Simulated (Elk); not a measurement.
CdS (Hawleyite):

```xyz
2
Lattice="0.0000 2.9165 2.9165 2.9165 0.0000 2.9165 2.9165 2.9165 0.0000" Properties=species:S:1:pos:R:3 pbc="T T T"
Cd    0.0000    0.0000    0.0000
S     4.3748    4.3748    4.3748
```

Base run:

| Item | Value |
| --- | --- |
| Program | Elk 11.2.3 (patched build) |
| Functional | TB-mBJ |
| Potentials or basis | APW+lo |
| rgkmax | 8 |
| k mesh | 8 × 8 × 8 |
| Occupations | fermi-dirac, width 0.05 eV |
| Spin | no spin polarisation |

Its results: band gap on the k mesh 2.70 eV, direct.

Task: After a change of settings the same cell gave: band gap on the k mesh 1.14 eV, direct. Which change was it?
A. functional from TB-mBJ to LDA; muffin-tin radii from Cd 2.42, S 2.05 bohr to S 2.05, Cd 2.42 bohr
B. muffin-tin radii from Cd 2.42, S 2.05 bohr to S 2.05, Cd 2.42 bohr
C. functional from TB-mBJ to PBE; tasks from [0, 21] to [0]

Result: C.

Caveats: this is a model potential without an energy functional, so only levels have meaning (some runs).

Not every run made on this cell is shown here.

Time and hardware: 6 timed runs behind this (inputs of 2 atoms) took 12 s to 1.9 min of wall time each (median 19 s), on 2 to 4 threads of various Arm Neoverse and Intel Xeon processors. The hosts were shared, so the times are rough.
